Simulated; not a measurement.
# AlN under changes of volume

One of the cells (9.946 Å³/atom); the others are scaled copies at fixed shape and fractional positions:

```
Al N
1.0
     3.31212    0.00000    0.00000
    -1.65606    2.86838    0.00000
     0.00000    0.00000    4.18756
Al N
2 2
Direct
  0.66667 0.33333 0.25000
  0.33333 0.66667 0.75000
  0.66667 0.33333 0.75000
  0.33333 0.66667 0.25000
```

Measurements of this composition are mostly on another form, of space group No. 186.

- Program: an electronic-structure code
- Functional: r2SCAN
- Potentials or basis: all-electron LAPW, scalar-relativistic
- Cutoff: 338 eV (chosen from the basis error)
- Basis error allowed: 0.002 eV/atom
- k mesh: 9 × 9 × 7
- Occupations: fermi-dirac, width 0.05 eV
- Spin: no spin polarisation

```csv
volume (Å³/atom),energy over the lowest point (meV/atom),pressure (GPa),gap on the mesh (eV)
9.349,?,?,?
9.548,2.21,4.2,4.17
9.747,0.00,-0.6,4.01
9.946,3.48,-4.9,3.85
10.145,12.09,-8.9,3.70
10.344,25.29,-12.4,3.54
10.543,42.76,-15.6,3.39
```

What does the run at 9.349 Å³/atom give?

Energy over the lowest point 10.66 meV/atom; pressure 9.5 GPa; gap on the mesh 4.34 eV.

Worked out: A Birch-Murnaghan fit of order 3 (a polynomial in V^(-2/3)) to the other rows has its minimum at 9.72 Å³/atom with B0 = V·E''(V) = 225 GPa and B' = 3.9 at fixed shape and positions, which overstates the stiffness. It gives 10.66 meV/atom at 9.349 Å³/atom, against the run's 10.66, and -dE/dV = 9.5 GPa, against 9.5. A straight line through the other rows of the gap, of slope -7.87 eV per unit of ln V (its deformation potential), extrapolates to 4.34 eV, against the run's 4.34.

Energies are extrapolated to zero smearing.

Caveats: an odd mesh through Γ misses points on the zone boundary, where band edges often lie.

Run times: 7 timed runs behind this (r2SCAN single point; inputs of 4 atoms) needed 4.5 to 4.9 s of wall time each (median 4.7 s), on 2 threads of Intel Xeon 6975P-C (Granite Rapids). Launch command: `dft run input.yaml --threads 2 --pin off --max-ram 6144MiB --backend cpu --events-out ev --progress --plain --runs-dir out`. The hosts were shared, and the program was a development build.
